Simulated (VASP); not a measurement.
## TaF3 in VASP: the effect of exact exchange

Crystal: TaF3.

```
CELL_PARAMETERS angstrom
3.90120 0.00000 0.00000
0.00000 3.90120 0.00000
0.00000 0.00000 3.90120
ATOMIC_POSITIONS crystal
Ta 0.00000 0.00000 0.00000
F 0.00000 0.00000 0.50000
F 0.00000 0.50000 0.00000
F 0.50000 0.00000 0.00000
```

Alike in all runs:

- Program: VASP 6.6.1
- Task: single point
- Functional: PBE0(alpha)
- Potentials or basis: VASP PAW PBE potentials, release 64 (Ta_pv, F)
- Cutoff: 520 eV
- k mesh: 4 × 4 × 4
- Occupations: fermi-dirac, width 0.05 eV
- Spin: no spin polarisation

```csv
exact exchange,pressure (GPa)
0.05,25.3
0.1,24.5
0.15,23.6
0.2,22.8
0.25,?
0.3,21.1
0.4,19.5
0.5,17.9
```

Problem. What does the run with exact exchange 0.25 give?

Solution. Pressure 21.9 GPa.

Worked out: A straight line through the other rows of the pressure, of slope -16.5 GPa per unit of exact exchange, gives 22.0 GPa, against the run's 21.9.

Caveats: all runs use coarse meshes; the PAW data sets were made with another functional, which shifts forces and pressure a little.

Run times: 8 timed runs behind this (PBE0(alpha) single point; inputs of 4 atoms) took 7.8 to 13 min of wall time each (median 9.2 min), on one MPI rank of Intel Xeon Platinum 8259CL (Skylake/Cascade Lake). Launch command: `mpirun -np 1 vasp_std > vasp.out`. The hosts were shared, so the times are rough.
